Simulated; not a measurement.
The system is CaIrO3.

```xyz
10
Lattice="1.5733 -4.9345 0.0000 1.5733 4.9345 0.0000 0.0000 0.0000 7.3019" Properties=species:S:1:pos:R:3 pbc="T T T"
Ir    0.0000    0.0000    0.0000
Ir    0.0000    0.0000    3.6509
Ca    1.5733   -2.4692    1.8255
Ca    1.5733    2.4692    5.4764
O     1.5733   -1.2593    4.0197
O     1.5733    1.2593    0.3687
O     1.5733    1.2593    3.2822
O     1.5733   -1.2593    6.9332
O     1.5733    4.1884    1.8255
O     1.5733   -4.1884    5.4764
```

Base run:

- Program: an electronic-structure code
- Functional: LDA
- Potentials or basis: built-in PAW
- Cutoff: 420 eV (not typed: the program's choice for these potentials)
- k mesh: 7 × 7 × 3
- Occupations: fermi-dirac, width 0.05 eV
- Spin: no spin polarisation

Its results: band gap on the k mesh none (metal or under the smearing width); pressure -10.0 GPa; largest force 0.551 eV/Å.

Question: The run is repeated on the same cell with these changes: functional from LDA to PBE. What comes out?

Answer: Band gap on the k mesh none (metal or under the smearing width); pressure 3.8 GPa; largest force 0.111 eV/Å.

PBE binds less tightly than LDA, so the same cell stands under more pressure.

Caveats: spin-orbit coupling is left out, which moves the levels of the heavy elements; the PAW data sets come from PBE, with cores solved anew for the run's functional, which leaves a small shift of forces and pressure (some runs).

Wall time of the runs with 10 atoms in the input: PBE band structure, 11 s; LDA band structure, 11 s. They ran on 4 threads of Arm Neoverse V2. Launch command: `dft run input.yaml --threads 4 --pin off --max-ram 11264MiB --backend cpu --events-out ev --progress --plain --runs-dir out`. This isn't a like-for-like benchmark. The hosts were shared, so the times are rough. The program was a development build.
